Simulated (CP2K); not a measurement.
# TlBr under changes of volume

One of the cells (31.522 Å³/atom); the others are scaled copies at fixed shape and fractional positions:

```
Tl Br
1.0
     3.98000    0.00000    0.00000
     0.00000    3.98000    0.00000
     0.00000    0.00000    3.98000
Tl Br
1 1
Direct
  0.00000 0.00000 0.00000
  0.50000 0.50000 0.50000
```

| Item | Value |
| --- | --- |
| Program | CP2K 2026.2 |
| Functional | LDA |
| Potentials or basis | GTH_POTENTIALS Tl GTH-PADE-q13, Br GTH-PADE-q7; TZVP-MOLOPT-PBE-GTH basis |
| Density cutoff | 6123 eV |
| k mesh | 7 × 7 × 7 |
| Occupations | fermi-dirac, width 0.05 eV |
| Spin | no spin polarisation |

| volume (Å³/atom) | energy over the lowest point (meV/atom) | pressure (GPa) | gap on the mesh (eV) |
| --- | --- | --- | --- |
| 29.631 | 0.00 | -1.2 | 2.03 |
| 30.262 | 5.74 | -1.7 | 2.05 |
| 30.892 | ? | ? | ? |
| 31.522 | 22.88 | -2.6 | 2.10 |
| 32.153 | 33.78 | -2.9 | 2.13 |
| 32.783 | 45.97 | -3.2 | 2.15 |
| 33.414 | 59.27 | -3.5 | 2.17 |

What does the run at 30.892 Å³/atom give?

Energy over the lowest point 13.46 meV/atom; pressure -2.2 GPa; gap on the mesh 2.08 eV.

Worked out: A Birch-Murnaghan fit of order 3 (a polynomial in V^(-2/3)) to the other rows has no minimum within the range. It gives 13.45 meV/atom at 30.892 Å³/atom, against the run's 13.46, and -dE/dV = -2.2 GPa, against -2.2. A straight line through the other rows of the gap, of slope 1.2 eV per unit of ln V (its deformation potential), gives 2.08 eV, against the run's 2.08.

Energies are extrapolated to zero smearing.

Caveats: spin-orbit coupling is left out, which as a rule narrows the gap of such compounds by several tenths of an eV; an odd mesh through Γ misses points on the zone boundary, where band edges often lie; the basis of atomic orbitals isn't converged, which shifts pressures, moduli and gaps.

Timing: 7 timed runs behind this (LDA single point; inputs of 2 atoms) took 13 to 22 s of wall time each (median 14 s), on 2 threads of Arm Neoverse V1. Launch command: `OMP_NUM_THREADS=2 cp2k.psmp -i tlbr_eos.inp -o tlbr_eos.out`. The hosts were shared, so the times are rough.
